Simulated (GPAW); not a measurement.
Here is a GPAW 26.7.0 calculation.

Contents of run.py:

```python
from ase import Atoms
from ase.eos import EquationOfState
from ase.io import Trajectory
from ase.units import GPa
from gpaw import GPAW, PW

atoms = Atoms(['Er', 'Ge', 'Ge', 'Al', 'Al'],
              cell=[[4.2222385088, 0.0, 0.0],
                    [-2.1111192544, 3.6565658095, 0.0],
                    [0.0, 0.0, 6.56608415]],
              scaled_positions=[[0.0, 0.0, 0.0],
                                [0.3333333333, 0.6666666667, 0.25666414],
                                [0.6666666667, 0.3333333333, 0.74333586],
                                [0.3333333333, 0.6666666667, 0.64592182],
                                [0.6666666667, 0.3333333333, 0.35407818]],
              pbc=True)
atoms.set_initial_magnetic_moments([3.0, 0.0, 0.0, 0.0, 0.0])

traj = Trajectory('eos.traj', 'w')
volumes, energies = [], []
for x in [0.94, 0.96, 0.98, 1.0, 1.02, 1.04, 1.06]:
    a = atoms.copy()
    a.set_cell(atoms.cell * x**(1 / 3), scale_atoms=True)
    calc = GPAW(mode=PW(800),
                xc='LDA',
                kpts={'size': (5, 5, 3), 'gamma': True},
                occupations={'name': 'fermi-dirac', 'width': 0.05},
                nbands=36,
                convergence={'density': 1e-05, 'energy': 1e-05},
                maxiter=150,
                txt=f'eos-{x:.2f}.txt')
    a.calc = calc
    energies.append(a.get_potential_energy(force_consistent=True))
    volumes.append(a.get_volume())
    p = -a.get_stress()[:3].mean() / GPa
    calc.write(f'eos-{x:.2f}.gpw')
    traj.write(a)
    print(f'{x:.2f} {volumes[-1]:10.4f} A^3 {energies[-1]:14.6f} eV {p:9.3f} GPa', flush=True)

v0, e0, B = EquationOfState(volumes, energies, eos='birchmurnaghan').fit()
print(f'V0 = {v0:.4f} A^3, E0 = {e0:.6f} eV, B0 = {B / GPa:.2f} GPa')
```

Potentials or basis: the program's PAW data sets (release 1.2.1) made for this functional, pw.

Launch:

```bash
$ OMP_NUM_THREADS=1 python run.py
```

Problem. Predict the bulk modulus at fixed shape and positions.

Solution. 76 GPa.

Problem. What does it give for the equilibrium volume?

Solution. 19.93 Å³/atom.

Problem. Predict the pressure derivative of the bulk modulus.

Solution. 4.5 (rough: it moves with the points fitted).

Energy against volume, from the lowest point:
| volume (Å³/atom) | energy (meV/atom) |
| --- | --- |
| 19.058 | 9.70 |
| 19.464 | 2.60 |
| 19.869 | 0.00 |
| 20.275 | 1.36 |
| 20.680 | 6.21 |
| 21.086 | 14.24 |
| 21.491 | 25.15 |

Caveat: one-centre terms of the f shell are cut off; the magnetic or orbital state may not be the lowest; the cell was scaled at fixed shape and fractional positions, which overstates the stiffness of a crystal with free parameters, most of all of layers and chains; without U or exact exchange the f levels are misplaced, which can close gaps and shift moments and volumes. The state reached can hang on the start; a lower one may exist.

The LDA equation of state behind this (5 atoms in its input) took 23 min on one thread of Arm Neoverse V1. The host was shared with other jobs.
